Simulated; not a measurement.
Crystal: NbRh.

```
CELL_PARAMETERS angstrom
2.84200 0.00000 0.00000
0.00000 2.84200 0.00000
0.00000 0.00000 3.80900
ATOMIC_POSITIONS crystal
Rh 0.50000 0.50000 0.50000
Nb 0.00000 0.00000 0.00000
```

Base run:

```yaml
Program: an electronic-structure code
Functional: r2SCAN
Potentials_or_basis: all-electron LAPW, scalar-relativistic
Cutoff: 247 eV (chosen from the basis error)
Basis_error_allowed: 0.001 eV/atom
k_mesh: 9 × 9 × 7
Occupations: fermi-dirac, width 0.05 eV
Spin: no spin polarisation
Hubbard_terms: Nb d U = 2 eV, Rh d U = 2 eV
```

Its results: band gap on the k mesh none (metal or under the smearing width); pressure 5.0 GPa.

Task: After a change of settings the same cell gave: band gap on the k mesh none (metal or under the smearing width); pressure 5.9 GPa. Which change was it?
A. hubbard terms from Nb d U = 2 eV, Rh d U = 2 eV to Nb d U = 6 eV, Rh d U = 6 eV
B. functional from r2SCAN to PBE; hubbard terms from Nb d U = 2 eV, Rh d U = 2 eV to none
C. hubbard terms from Nb d U = 2 eV, Rh d U = 2 eV to none
D. hubbard terms from Nb d U = 2 eV, Rh d U = 2 eV to Nb d U = 3 eV, Rh d U = 3 eV

Result: D.

Caveats: U is the effective U less J, on atomic orbitals that reach past the spheres; U without spin polarisation on a metal has little footing; the U is typed as a test and isn't derived for this compound; the density of states is complete only up to the lowest level of the last band computed.

Time and hardware: 8 timed runs behind this (inputs of 2 atoms) needed 38 to 81 s of wall time each (median 59 s), on one thread of Arm Neoverse N1. Among them: PBE single point, 38 s. Launch command: `dft run input.yaml --threads 1 --pin off --max-ram 3072MiB --backend cpu --events-out ev --progress --plain --runs-dir out`. The hosts were shared, so the times are rough. The program was a development build.
